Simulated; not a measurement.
## Charge transition levels of the Cr on the Ga site in Ga$_{2}$O$_{3}$, term by term

All numbers below come from DFT PBE, scalar-relativistic, plane waves, PAW. (420 eV cutoff, 2×2×2 k-mesh, shifted by half a step, Gaussian smearing of 0.01 eV, collinear spin)

Host crystal, relaxed:

```
Ga O
1.0
     2.52881    1.46001    4.54087
    -2.52881    1.46001    4.54087
     0.00000   -2.92002    4.54087
Ga O
4 6
Direct
  0.85584 0.85584 0.85584
  0.64416 0.64416 0.64416
  0.14416 0.14416 0.14416
  0.35584 0.35584 0.35584
  0.75000 0.44687 0.05313
  0.44687 0.05313 0.75000
  0.05313 0.75000 0.44687
  0.25000 0.55313 0.94687
  0.94687 0.25000 0.55313
  0.55313 0.94687 0.25000
```

The Cr on the Ga site was set at (0.856, 0.856, 0.856) of the host cell, in a supercell of 40 sites (402 Å³), relaxed at fixed cell in each charge q. The host's Kohn–Sham gap is 2.40 eV and its static dielectric constant 16.4 (mean). For each charge: the supercell's free energy over the neutral one with q electrons exchanged at the valence band top, F(q) − F(0) + qE_v; the image-charge term; and the term that aligns the potential far from the defect with the host's.

```json
{"q": "+1", "F(q) − F(0) + qE_v (eV)": "-1.424", "image charge (eV)": "0.172", "alignment (eV)": "0.029"}
{"q": "0", "F(q) − F(0) + qE_v (eV)": "0.000", "image charge (eV)": "0.000", "alignment (eV)": "0.000"}
{"q": "-1", "F(q) − F(0) + qE_v (eV)": "4.002", "image charge (eV)": "0.172", "alignment (eV)": "-0.152"}
```

Question: Add the terms and find the levels between neighbouring charges, ε(q/q′) = [A(q′) − A(q)]/(q − q′), with and without the two corrections.

Answer: A(q): -1.222 eV for +1, 0.000 eV for 0, 4.023 eV for -1.
```tsv
level	corrected (eV over E_v)	uncorrected (eV)
(+1/0)	1.22	1.42
(0/-1)	4.02	4.00
```

As a check, a point charge in a simple cubic cell of this volume has q²αe²/(2εL) = 0.169 q² eV (e² = 14.40 eV Å, α = 2.837, L = 7.38 Å); the shape of the real cell and the anisotropy of ε can change it somewhat. The term grows as q², so it pushes donor levels down and acceptor levels up. The program doubts the alignment for q = +1, -1, so levels beside it are uncertain by about that term.

Question: Which of these charges is lowest with the Fermi level at the valence band top, at mid-gap and at the conduction band bottom?

Answer: The line A(q) + qE_F that lies lowest gives the charge: +1 at E_F = 0.00 eV, +1 at E_F = 1.20 eV, 0 at E_F = 2.40 eV. (0/-1) falls outside this Kohn–Sham gap, so the change of charge isn't reached within it; the real gap is usually wider and may hold a localised level, while a level that comes from a carrier in the host's bands only marks the band edge and moves with it. In charge -1 the cell has partly filled levels, from a carrier spread over the host's bands, a defect level that the small cell broadens into a band, or a degenerate defect level that the symmetric start can't split, so the levels beside it are doubtful. In charge -1 the extra carrier may sit in the host's bands, sampled away from their edge; a term of -1.62 eV would put the level beside it at that edge (it also undoes corrections that don't apply to a spread carrier) and isn't included above. Charges beyond those computed could lie lower near the band edges.

Question: The neutral defect forms at -0.25 eV with atoms taken from and returned to the elements. What are the formation energies at those three Fermi levels, and what share of sites would hold the defect at 1200 K with E_F at mid-gap, if the host still stood at that temperature?

Answer: E_f = E_f(0) + A(q) + qE_F = -1.47, -0.27, -0.25 eV. With E_f this low the dilute formula fails: the defect would form in large numbers and pin the Fermi level, or these chemical potentials lie outside the host's range of stability. Both elements stand at their elemental potentials, a limit that the host or competing compounds often put out of reach. The small cell and the narrow Kohn–Sham gap leave errors of tenths of an eV or more.

This form isn't the usual stable structure of the compound.

Cost: 7 of the runs behind this (inputs of 2 to 40 atoms) took 3.1 to 41 s of wall time each (median 28 s), on 1 to 4 threads of AMD EPYC 9R45 (Zen 5) or Arm Neoverse V2 (where recorded). Of these: PBE single point, 3.1 s on 4 threads; PBE relaxation (3 runs), 26 to 41 s each on 4 threads. Launch command of the longest: `dft run input.yaml --threads 4 --pin off --max-ram 10240MiB --backend cpu --events-out ev --progress --plain --runs-dir out`. This isn't a like-for-like benchmark. Some machines were shared, and the program was a development build.
